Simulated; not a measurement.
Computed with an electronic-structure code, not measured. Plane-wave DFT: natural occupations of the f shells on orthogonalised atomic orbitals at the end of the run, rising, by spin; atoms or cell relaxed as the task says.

```
cell
1.0
     4.2903   -4.2903    0.0000
    -4.2903   -4.2903    0.0000
     0.0000    0.0000  -10.9011
Eu Ge Zn
4 8 8
Direct
  0.0000 0.0000 0.0000
  0.5000 0.0000 0.5000
  0.5000 0.5000 0.0000
  0.0000 0.5000 0.5000
  0.0000 0.5000 0.8828
  0.5000 0.5000 0.3828
  0.5000 0.0000 0.8828
  0.0000 0.0000 0.3828
  0.0000 0.5000 0.1172
  0.5000 0.5000 0.6172
  0.5000 0.0000 0.1172
  0.0000 0.0000 0.6172
  0.2500 0.2500 0.2500
  0.7500 0.2500 0.7500
  0.7500 0.7500 0.2500
  0.2500 0.7500 0.7500
  0.7500 0.2500 0.2500
  0.2500 0.2500 0.7500
  0.2500 0.7500 0.2500
  0.7500 0.7500 0.7500
```

Starting moments (μB): Eu number 1 7.47, Eu number 2 7.47, Eu number 3 7.47, Eu number 4 7.47; others 0.

| quantity | value |
| --- | --- |
| cell charge | 0 e |
| spin | collinear |
| scf start | atoms |
| lower state search | off |
| functional | PBE |
| wave cutoff | 420 eV |
| k mesh | 4, 4, 2 |
| k shift | 0.5, 0.5, 0.5 mesh steps |
| gaussian smearing | 0.05 eV |
| task | single point |

**Question.** How are the f shells occupied at the end?

**Answer.** 

```json
{"shell atom": "1", "shell element": "Eu", "shell spin": "up", "shell occupation 1 (e)": "0.95", "shell occupation 2 (e)": "0.97", "shell occupation 3 (e)": "0.97", "shell occupation 4 (e)": "0.97", "shell occupation 5 (e)": "0.98", "shell occupation 6 (e)": "0.99", "shell occupation 7 (e)": "0.99"}
{"shell atom": "1", "shell element": "Eu", "shell spin": "down", "shell occupation 1 (e)": "0", "shell occupation 2 (e)": "0", "shell occupation 3 (e)": "0", "shell occupation 4 (e)": "0", "shell occupation 5 (e)": "0", "shell occupation 6 (e)": "0.01", "shell occupation 7 (e)": "0.01"}
{"shell atom": "2", "shell element": "Eu", "shell spin": "up", "shell occupation 1 (e)": "0.95", "shell occupation 2 (e)": "0.97", "shell occupation 3 (e)": "0.97", "shell occupation 4 (e)": "0.97", "shell occupation 5 (e)": "0.98", "shell occupation 6 (e)": "0.99", "shell occupation 7 (e)": "0.99"}
{"shell atom": "2", "shell element": "Eu", "shell spin": "down", "shell occupation 1 (e)": "0", "shell occupation 2 (e)": "0", "shell occupation 3 (e)": "0", "shell occupation 4 (e)": "0", "shell occupation 5 (e)": "0", "shell occupation 6 (e)": "0.01", "shell occupation 7 (e)": "0.01"}
{"shell atom": "3", "shell element": "Eu", "shell spin": "up", "shell occupation 1 (e)": "0.95", "shell occupation 2 (e)": "0.97", "shell occupation 3 (e)": "0.97", "shell occupation 4 (e)": "0.97", "shell occupation 5 (e)": "0.98", "shell occupation 6 (e)": "0.99", "shell occupation 7 (e)": "0.99"}
{"shell atom": "3", "shell element": "Eu", "shell spin": "down", "shell occupation 1 (e)": "0", "shell occupation 2 (e)": "0", "shell occupation 3 (e)": "0", "shell occupation 4 (e)": "0", "shell occupation 5 (e)": "0", "shell occupation 6 (e)": "0.01", "shell occupation 7 (e)": "0.01"}
{"shell atom": "4", "shell element": "Eu", "shell spin": "up", "shell occupation 1 (e)": "0.95", "shell occupation 2 (e)": "0.97", "shell occupation 3 (e)": "0.97", "shell occupation 4 (e)": "0.97", "shell occupation 5 (e)": "0.98", "shell occupation 6 (e)": "0.99", "shell occupation 7 (e)": "0.99"}
{"shell atom": "4", "shell element": "Eu", "shell spin": "down", "shell occupation 1 (e)": "0", "shell occupation 2 (e)": "0", "shell occupation 3 (e)": "0", "shell occupation 4 (e)": "0", "shell occupation 5 (e)": "0", "shell occupation 6 (e)": "0.01", "shell occupation 7 (e)": "0.01"}
```

Caveats: 4f shell without a U, which puts 4f levels too near the Fermi level; occupations loosely converged; open f or d shells may hold a state above the lowest.

Wall time of the runs: PBE single point (20 atoms), 12 s; PBE cell relaxation (5 atoms), 57 s. They ran on 8 threads of Arm Neoverse V2. Launch command: `dft run input.yaml --threads 8 --pin off --max-ram 14336MiB --backend cpu --events-out ev --progress --plain --runs-dir out`. Each time covers all that its run computed. The hosts were shared, so the times are rough. The program was a development build.
